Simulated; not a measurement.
## Equilibrium volume of YTl by functional

Space group Pm-3m (No. 221). a = 3.751 Å, b = 3.751 Å, c = 3.751 Å, α = 90.00°, β = 90.00°, γ = 90.00°
```
atom  site  symmetry       x       y       z
   Y    1b      m-3m  0.5000  0.5000  0.5000
  Tl    1a      m-3m  0.0000  0.0000  0.0000
```

The runs use the primitive cell with vectors (3.751, 0.000, 0.000), (0.000, 3.751, 0.000), (0.000, 0.000, 3.751) Å, to which the k mesh refers.

The cell is COD entry 1527195, as deposited and not checked against the literature; nothing was relaxed.

Spin–orbit coupling is left out, though it moves levels of the heavy atoms by tenths of an eV or more.

All-electron LAPW, scalar-relativistic.

The runs use a Γ-centred 11×11×11 k mesh, Fermi–Dirac smearing of 0.08 eV, basis error target 0.25 meV/atom, no spin polarisation.

With PBE, a Birch–Murnaghan fit over five volumes gives V0 = 27.47 Å³/atom, B0 = 54.6 GPa and B0′ = 4.85. At the listed cell (26.39 Å³/atom) the functionals give these pressures:

```tsv
functional	P (GPa)
PBE	2.41
LDA	-2.99
PBEsol	-0.78
r²SCAN	1.47
```

Q: Taking the stiffness at this cell, B = B0 + B0′P = 66.3 GPa, to hold for all functionals, estimate each one's zero-pressure volume for this shape.

A: Murnaghan's form from the cell, V0 = V (1 − B0′P/B)^(−1/B0′), gives LDA 25.34, PBEsol 26.09, r²SCAN 27.01 Å³/atom, against 27.47 for PBE; in length, LDA -2.7 %, PBEsol -1.7 %, r²SCAN -0.6 % from PBE. Each functional's own stiffness differs, by 20 to 30 % at times, and the shifts of volume are uncertain by as much.

Q: A second LDA run at V/V(cell) = 0.96 gives -0.46 GPa. Use both LDA points to improve its estimate.

A: The mean modulus over that step is −ΔP/Δln V = 62 GPa. A Murnaghan curve with the same B0′ through both points has B0 = 70 GPa and V0 = 25.16 Å³/atom, which replaces the first estimate of 25.34.

Run times: 9 timed runs behind this (inputs of 2 atoms) needed 23 to 37 s of wall time each (median 24 s), on one thread of Arm Neoverse V2 (where recorded). Launch command of the longest: `dft run input.yaml --threads 1 --pin off --max-ram 2048MiB --backend cpu --events-out ev --progress --plain --runs-dir out`. Some hosts were shared with other jobs. The program was a development build.
